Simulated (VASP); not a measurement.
# SnS2 (Berndtite-2T) (P-3m1) in VASP: further runs, part 3 of 3

VASP 6.6.1.

### Step 5. Band structure, LDA

POSCAR reads:

```
SnS2
1.0
    3.6390000000      0.0000000000      0.0000000000
   -1.8195000000      3.1514664444      0.0000000000
    0.0000000000      0.0000000000      5.8680000000
Sn S
1 2
Direct
    0.0000000000      0.0000000000      0.0000000000
    0.6666666667      0.3333333333      0.7500000000
    0.3333333333      0.6666666667      0.2500000000
```

INCAR.step1 reads:

```
SYSTEM = SnS2
PREC = Accurate ; ENCUT = 520
EDIFF = 1E-6 ; ISMEAR = 0
SIGMA = 0.02 ; LREAL = .FALSE.
LASPH = .TRUE. ; NELM = 60
ALGO = Normal ; ISIF = 2
LWAVE = .FALSE. ; LCHARG = .TRUE.
GGA = CA
```

KPOINTS.step1 reads:

```
regular mesh
0
G
  8 8 6
  0 0 0
```

INCAR.step2 reads:

```
SYSTEM = SnS2
PREC = Accurate ; ENCUT = 520
EDIFF = 1E-6 ; ISMEAR = 0
SIGMA = 0.05 ; LREAL = .FALSE.
LASPH = .TRUE. ; NELM = 60
ALGO = Normal ; ISIF = 2
LWAVE = .FALSE. ; LCHARG = .FALSE.
GGA = CA ; ICHARG = 11
```

KPOINTS.step2 reads:

```
path GMKGALHA,LM,KH
15
line-mode
reciprocal
 0.0000000000  0.0000000000  0.0000000000  G
 0.5000000000  0.0000000000  0.0000000000  M

 0.5000000000  0.0000000000  0.0000000000  M
 0.3333333333  0.3333333333  0.0000000000  K

 0.3333333333  0.3333333333  0.0000000000  K
 0.0000000000  0.0000000000  0.0000000000  G

 0.0000000000  0.0000000000  0.0000000000  G
 0.0000000000  0.0000000000  0.5000000000  A

 0.0000000000  0.0000000000  0.5000000000  A
 0.5000000000  0.0000000000  0.5000000000  L

 0.5000000000  0.0000000000  0.5000000000  L
 0.3333333333  0.3333333333  0.5000000000  H

 0.3333333333  0.3333333333  0.5000000000  H
 0.0000000000  0.0000000000  0.5000000000  A

 0.5000000000  0.0000000000  0.5000000000  L
 0.5000000000  0.0000000000  0.0000000000  M

 0.3333333333  0.3333333333  0.0000000000  K
 0.3333333333  0.3333333333  0.5000000000  H
```

Potentials or basis: VASP PAW LDA potentials, release 64 (Sn_d, S).

Command:

```bash
cat potpaw_LDA.64/Sn_d/POTCAR potpaw_LDA.64/S/POTCAR > POTCAR
cp INCAR.step1 INCAR
cp KPOINTS.step1 KPOINTS
mpirun -np 1 vasp_std > vasp.out
cp INCAR.step2 INCAR
cp KPOINTS.step2 KPOINTS
mpirun -np 1 vasp_std > vasp.out
```

OUTCAR:

```text
SYSTEM = SnS2
   PREC = Accurate
   ENCUT = 520
   EDIFF = 1E-6
   ISMEAR = 0
   LREAL = .FALSE.
   LASPH = .TRUE.
   NELM = 60
   ISIF = 2
   GGA = CA
   ICHARG = 11

 ion  position               nearest neighbor table
   1  0.000  0.000  0.000-   2 2.56   3 2.56   2 2.56   3 2.56   2 2.56   3 2.56
   2  0.667  0.333  0.750-   1 2.56   1 2.56   1 2.56
   3  0.333  0.667  0.250-   1 2.56   1 2.56   1 2.56

  LATTYP: Found a hexagonal cell.
 ALAT       =     3.6390000000
 C/A-ratio  =     1.6125309151

  Lattice vectors:

 A1 = (   3.6390000000,   0.0000000000,   0.0000000000)
 A2 = (  -1.8195000000,   3.1514664444,   0.0000000000)
 A3 = (   0.0000000000,   0.0000000000,   5.8680000000)

Analysis of symmetry for initial positions (statically):
=====================================================================
 Subroutine PRICEL returns:
 Original cell was already a primitive cell.

 Routine SETGRP: Setting up the symmetry group for a
 hexagonal supercell.

 Subroutine GETGRP returns: Found 12 space group operations
 (whereof 12 operations were pure point group operations)
 out of a pool of 24 trial point group operations.

The static configuration has the point symmetry D_3d.

Analysis of symmetry for dynamics (positions and initial velocities):
=====================================================================
 Subroutine PRICEL returns:
 Original cell was already a primitive cell.

 Routine SETGRP: Setting up the symmetry group for a
 hexagonal supercell.

 Subroutine GETGRP returns: Found 12 space group operations
 (whereof 12 operations were pure point group operations)
 out of a pool of 24 trial point group operations.

The dynamic configuration has the point symmetry D_3d.

 Subroutine INISYM returns: Found 12 space group operations
 (whereof 12 operations are pure point group operations),
 and found     1 'primitive' translations

----------------------------------------------------------------------------------------

                                     Primitive cell

  volume of cell :      67.2953

  direct lattice vectors                    reciprocal lattice vectors
     3.639000000  0.000000000  0.000000000     0.274800769  0.158656298  0.000000000
    -1.819500000  3.151466444  0.000000000     0.000000000  0.317312596  0.000000000
     0.000000000  0.000000000  5.868000000     0.000000000  0.000000000  0.170415815

  length of vectors
     3.639000000  3.639000000  5.868000000     0.317312596  0.317312596  0.170415815

  position of ions in fractional coordinates (direct lattice)
     0.000000000  0.000000000  0.000000000
     0.666666667  0.333333333  0.750000000
     0.333333333  0.666666667  0.250000000

  ion indices of the primitive-cell ions
   primitive index   ion index
                 1           1
                 2           2
                 3           3

----------------------------------------------------------------------------------------

 KPOINTS: path GMKGALHA,LM,KH

Interpolating k-points between supplied coordinates.

 Line segments in fractional coordinates (reciprocal lattice):
    0.000000  0.000000  0.000000  ...  0.500000  0.000000  0.000000
    0.500000  0.000000  0.000000  ...  0.333333  0.333333  0.000000
    0.333333  0.333333  0.000000  ...  0.000000  0.000000  0.000000
    0.000000  0.000000  0.000000  ...  0.000000  0.000000  0.500000
    0.000000  0.000000  0.500000  ...  0.500000  0.000000  0.500000
    0.500000  0.000000  0.500000  ...  0.333333  0.333333  0.500000
    0.333333  0.333333  0.500000  ...  0.000000  0.000000  0.500000
    0.500000  0.000000  0.500000  ...  0.500000  0.000000  0.000000
    0.333333  0.333333  0.000000  ...  0.333333  0.333333  0.500000

 Generated    15 points on each line segment, for a total of    135 k-points:

 Following reciprocal coordinates:
            Coordinates               Weight
  0.000000  0.000000  0.000000      0.007407
  0.035714  0.000000  0.000000      0.007407
  0.071429  0.000000  0.000000      0.007407
  0.107143  0.000000  0.000000      0.007407
  0.142857  0.000000  0.000000      0.007407
  0.178571  0.000000  0.000000      0.007407
[... 16 lines left out ...]
  0.416667  0.166667  0.000000      0.007407
  0.404762  0.190476  0.000000      0.007407
 [... further k-points ...]
   k-points           NKPTS =    135   k-points in BZ     NKDIM =    135   number of bands    NBANDS=     17
   number of dos      NEDOS =    301   number of ions     NIONS =      3
   total plane-waves  NPLWV =  37632
   dimension x,y,z NGX =    28 NGY =   28 NGZ =   48
   dimension x,y,z NGXF=    56 NGYF=   56 NGZF=   96
   ions per type =               1   2
   NGX,Y,Z   is equivalent  to a cutoff of  12.79, 12.79, 13.60 a.u.
   NGXF,Y,Z  is equivalent  to a cutoff of  25.58, 25.58, 27.20 a.u.
 SYSTEM =  SnS2
   PREC   = accura    normal or accurate (medium, high low for compatibility)
   ISTART =      0    job   : 0-new  1-cont  2-samecut
   ICHARG =     11    charge: 1-file 2-atom 10-const
   ISPIN  =      1    spin polarized calculation?
   LNONCOLLINEAR =      F non collinear calculations
   LSORBIT =      F    spin-orbit coupling
   LASPH  =      T    aspherical Exc in radial PAW
   ENCUT  =  520.0 eV  38.22 Ry    6.18 a.u.   6.77  6.77 10.91*2*pi/ulx,y,z
   NELM   =     60;   NELMIN=  2; NELMDL=  0     # of ELM steps
   EDIFF  = 0.1E-05   stopping-criterion for ELM
   LREAL  =      F    real-space projection
   EDIFFG = 0.1E-04   stopping-criterion for IOM
   NSW    =      0    number of steps for IOM
   IBRION =     -1    ionic relax: 0-MD 1-quasi-New 2-CG
   NFREE  =      0    steps in history (QN), initial steepest desc. (CG)
   ISIF   =      2    stress and relaxation
   ISYM   =      2    0-nonsym 1-usesym 2-fastsym
   POTIM  = 0.5000    time-step for ionic-motion
   TEBEG  =    0.0;   TEEND  =   0.0 temperature during run
   PSTRESS=    0.0 pullay stress
   NELECT =      26.0000    total number of electrons
   NUPDOWN=      -1.0000    fix difference up-down
   EMIN   =  10.00;   EMAX   =-10.00  energy-range for DOS
   EFERMI =   0.00;   METHOD = LEGACY
   ISMEAR =     0;   SIGMA  =   0.05  broadening in eV -4-tet -1-fermi 0-gaus
   EFERMI_NEDOS =   21; number of points for ismear=-14 and -15
   IALGO  =     38    algorithm
   IMIX   =      4    mixing-type and parameters
     AMIX     =   0.40;   BMIX     =  1.00
     AMIX_MAG =   1.60;   BMIX_MAG =  1.00
  volume/ion in A,a.u.               =      22.43       151.38
  Fermi-wavevector in a.u.,A,eV,Ry     =   1.192352  2.253218 19.343434  1.421702
  Thomas-Fermi vector in A             =   2.328392
   LORBIT       =      0    0 simple, 1 ext, 2 COOP (PROOUT), +10 PAW based schemes
   GGA     = CA    functional components
   LHFCALC =     F    Hartree Fock is set to
   AEXX    =    0.0000 exact exchange contribution
   IVDW    =     0    specifies the selected vdW correction
   LEPSILON=     F    determine dielectric tensor
   LRPA    =     F    only Hartree local field effects (RPA)
 non-spin polarized calculation
 Gauss-broadening in eV      SIGMA  =   0.05
  energy-cutoff  :      520.00
  volume of cell :       67.30
 maximum number of plane-waves:      1838
 NGX is ok and might be reduce to    28

 number of electron      26.0000007 magnetization

 Free energy of the ion-electron system (eV)
  ---------------------------------------------------
  ext. energy  EPLUGINS =         0.00000000
  ---------------------------------------------------
  free energy    TOTEN  =       -14.07785059 eV

  energy without entropy =      -14.07785059  energy(sigma->0) =      -14.07785059

 E-fermi :   4.9442     XC(G=0): -10.0270

 val. band max:        4.6635230621   @ k =   0.0714   0.0714   0.0000
 cond. band min:       5.9217381474   @ k =   0.5000   0.0000   0.3214
 fundamental gap:      1.2582150854
 Fermi energy:         4.9442225781

 k-point     1 :       0.0000    0.0000    0.0000
  band No.  band energies     occupation
      1     -16.2529      2.00000
      2     -16.2529      2.00000
      3     -16.1931      2.00000
      4     -16.1672      2.00000
      5     -16.1672      2.00000
      6      -9.2319      2.00000
[... 9 lines left out ...]
     16       9.9449      0.00000
     17       9.9449      0.00000
[... 443 lines left out ...]
      1     -16.3136      2.00000
      2     -16.2443      2.00000
      3     -16.1895      2.00000
      4     -16.1433      2.00000
      5     -16.1342      2.00000
      6      -7.0022      2.00000
[... 9 lines left out ...]
     16      10.7454      0.00000
     17      11.4160      0.00000

 [... further k-points ...]

------------------------ aborting loop because EDIFF is reached ----------------------------------------

  FORCE on cell =-STRESS in cart. coord.  units (eV):
  Direction    XX          YY          ZZ          XY          YZ          ZX
  --------------------------------------------------------------------------------------
  -------------------------------------------------------------------------------------
  Total        0.8041138      0.8041138     -1.0646757     -0.0000000      0.0000000     -0.0000000
  in kB       19.1444657     19.1444657    -25.3479630     -0.0000000      0.0000000     -0.0000000
  external PRESSURE =       4.3136561 kB  Pullay stress =       0.0000000 kB

 VOLUME and BASIS-vectors are now :
 -----------------------------------------------------------------------------
  energy-cutoff  :      520.00
  volume of cell :       67.30
      direct lattice vectors                 reciprocal lattice vectors
     3.639000000  0.000000000  0.000000000     0.274800769  0.158656298  0.000000000
    -1.819500000  3.151466444  0.000000000     0.000000000  0.317312596  0.000000000
     0.000000000  0.000000000  5.868000000     0.000000000  0.000000000  0.170415815

 POSITION                                       TOTAL-FORCE (eV/Angst)
 -----------------------------------------------------------------------------------
      0.00000      0.00000      0.00000        -0.000000      0.000000      0.000000
      1.81950      1.05049      4.40100        -0.000000      0.000000     -0.092328
     -0.00000      2.10098      1.46700         0.000000     -0.000000      0.092328
 -----------------------------------------------------------------------------------
    total drift:                               -0.000000     -0.000000     -0.000000

  FREE ENERGIE OF THE ION-ELECTRON SYSTEM (eV)
  ---------------------------------------------------
  free  energy   TOTEN  =       -14.0778505858 eV

  energy  without entropy=      -14.0778505858  energy(sigma->0) =      -14.07785059
```

Wall time 93 s (1 thread of Intel Xeon Platinum 8488C (Sapphire Rapids), shared host); peak memory 0.26 GiB.

Results:

```yaml
Band_gap_on_the_k_mesh: 1.27 eV, indirect (least direct gap 1.77 eV)
Band_gap_along_the_path: 1.26 eV, indirect (least direct gap 1.77 eV)
```

Levels at the corners of the path, in eV from the valence-band top:
```tsv
point	band 9	band 10	band 11	band 12	band 13	band 14	band 15	band 16	band 17
Γ	-0.68	-0.68	-0.38	-0.38	-0.01	1.76	3.45	5.28	5.28
M	-4.49	-2.84	-2.63	-1.12	-0.31	1.58	4.27	5.75	5.98
M	-4.49	-2.84	-2.63	-1.12	-0.31	1.58	4.27	5.75	5.98
K	-3.65	-3.65	-3.31	-1.49	-1.49	1.87	6.86	6.87	7.65
K	-3.65	-3.65	-3.31	-1.49	-1.49	1.87	6.86	6.87	7.64
Γ	-0.68	-0.68	-0.38	-0.38	-0.01	1.76	3.45	5.28	5.28
Γ	-0.68	-0.68	-0.38	-0.38	-0.01	1.76	3.45	5.28	5.28
A	-2.05	-0.77	-0.77	-0.24	-0.24	2.99	3.52	5.01	5.01
A	-2.05	-0.77	-0.77	-0.24	-0.24	2.99	3.52	5.01	5.01
L	-4.96	-2.46	-1.87	-0.79	-0.68	1.34	4.48	5.34	6.25
L	-4.96	-2.46	-1.87	-0.79	-0.68	1.34	4.48	5.34	6.25
H	-4.19	-4.19	-3.71	-0.37	-0.37	2.97	5.18	5.18	6.92
H	-4.19	-4.19	-3.71	-0.37	-0.37	2.97	5.18	5.18	6.92
A	-2.05	-0.77	-0.77	-0.24	-0.24	2.99	3.52	5.01	5.01
L	-4.96	-2.46	-1.87	-0.79	-0.68	1.34	4.48	5.34	6.25
M	-4.49	-2.84	-2.63	-1.12	-0.31	1.58	4.27	5.75	5.98
K	-3.65	-3.65	-3.31	-1.49	-1.49	1.87	6.86	6.87	7.64
H	-4.19	-4.19	-3.71	-0.37	-0.37	2.97	5.18	5.18	6.92
```

Caveat: the log is that of the step along the path at fixed density, whose energy, stress, charges and moments have no meaning; spin-orbit coupling is left out, which moves the levels of the heavy elements.

### Step 6. For comparison

An earlier run on the cell as given: functional PBEsol; potentials or basis VASP PAW PBE potentials, release 64 (Sn_d, S); cutoff 520 eV; k mesh 8 × 8 × 5; occupations fermi-dirac, width 0.05 eV; no spin polarisation.

- Pressure: 1.1 GPa
- Largest force: 0.099 eV/Å
- Band gap on the k mesh: 1.39 eV, indirect (least direct gap 1.87 eV)

### Step 7. Summary

```csv
task,level,potentials or basis,cell,k mesh,cutoff (eV),smearing,ladder,gap on the mesh (eV)
phonons,LDA,"VASP PAW LDA potentials, release 64 (Sn_d, S)",relaxed,6 × 6 × 4,600,fermi-dirac 0.05 eV,-,-
Born charges and dielectric tensor,LDA,"VASP PAW LDA potentials, release 64 (Sn_d, S)",as given,8 × 8 × 5,520,fermi-dirac 0.05 eV,-,1.31
Born charges and dielectric tensor,PBE,"VASP PAW PBE potentials, release 64 (Sn_d, S)",as given,8 × 8 × 5,520,fermi-dirac 0.05 eV,-,1.48
band structure,LDA,"VASP PAW LDA potentials, release 64 (Sn_d, S)",as given,8 × 8 × 6,520,gaussian 0.02 eV,free,1.27
single point,PBEsol,"VASP PAW PBE potentials, release 64 (Sn_d, S)",as given,8 × 8 × 5,520,fermi-dirac 0.05 eV,free,1.39
```

Alike in all rows: no spin polarisation.

Caveats: spin-orbit coupling is left out, which moves the levels of the heavy elements (some runs); an odd mesh through Γ misses points on the zone boundary, where band edges often lie (some runs); this functional lacks dispersion, which binds the layers, so the pressure and a relaxed spacing across them are unreliable (some runs); the PAW data sets were made with another functional, which shifts forces and pressure a little (some runs).

Absolute energies hang on the potentials; compare differences alone.
